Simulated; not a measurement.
The cell is Rb2ZnF4 (I4/mmm) from a database of computed structures; cell and atoms were relaxed with r2SCAN. It is tetragonal, I4/mmm (No. 139); a = 4.132 Å, c = 13.671 Å in the conventional setting, 16.67 Å³ an atom. Around Rb lie 9 F at 2.83–2.92 Å; around Zn lie 6 F at 2.01–2.07 Å; around F lie 1 Zn at 2.01 Å and 5 Rb at 2.83–2.92 Å; around F lie 2 Zn at 2.07 Å and 4 Rb at 2.87 Å.

```
CELL_PARAMETERS angstrom
-2.06588 2.06588 6.83527
2.06588 -2.06588 6.83527
2.06588 2.06588 -6.83527
ATOMIC_POSITIONS crystal
Rb 0.35386 0.35386 0.00000
Rb 0.64614 0.64614 0.00000
Zn 0.00000 0.00000 0.00000
F 0.14690 0.14690 0.00000
F 0.85310 0.85310 0.00000
F 0.50000 0.00000 0.50000
F 0.00000 0.50000 0.50000
```

The questions ask for values computed with a PAW code on this geometry. Non-magnetic throughout; all numbers are computed.

Given (8×8×8 mesh): r2SCAN gives an indirect gap of 5.16 eV, from X to Γ; the least direct gap is 6.42 eV at Γ.

Task: How does the gap change from r2SCAN to PBE+SOC (8×8×8)?

Result: With PBE+SOC the valence top lies at X–P (0.21 of the way from X) and the conduction bottom at Γ, 4.45 eV higher; the smallest vertical gap, at Γ, is 5.65 eV. The gap differs by -0.71 eV from r2SCAN's.

Task: Estimate the gap with HSE06 on 6×6×6.

Result: With HSE06 the valence top lies at X and the conduction bottom at Γ, 6.79 eV higher; the smallest vertical gap, at Γ, is 7.95 eV. The gap differs by +1.63 eV from r2SCAN's.

Task: How does the gap change from r2SCAN to PBE0 (6×6×6)?

Result: PBE0 gives an indirect gap of 7.55 eV, from X to Γ; the least direct gap is 8.71 eV at Γ. The gap differs by +2.39 eV from r2SCAN's.

Only the levels marked +SOC include spin-orbit coupling.

PBE's own run along the path (4.45 eV) came before the search for the edges and missed one, so it isn't listed.

Timing: 7 timed runs behind this (inputs of 7 atoms) needed 2.8 s to 3.2 min of wall time each (median 20 s), on 4 threads of Intel Xeon 6975P-C (Granite Rapids). For example: PBE band structure, 2.8 s; r2SCAN single point, 4.7 s; PBE relaxation, 20 s; r2SCAN relaxation, 26 s; HSE06 single point, 3 min; PBE0 single point, 3.2 min. Launch command: `dft run input.yaml --threads 4 --pin off --max-ram 5529MiB --backend cpu --events-out ev --progress --plain --runs-dir out`. This isn't a like-for-like benchmark. The hosts were shared with other jobs. The program was a development build.
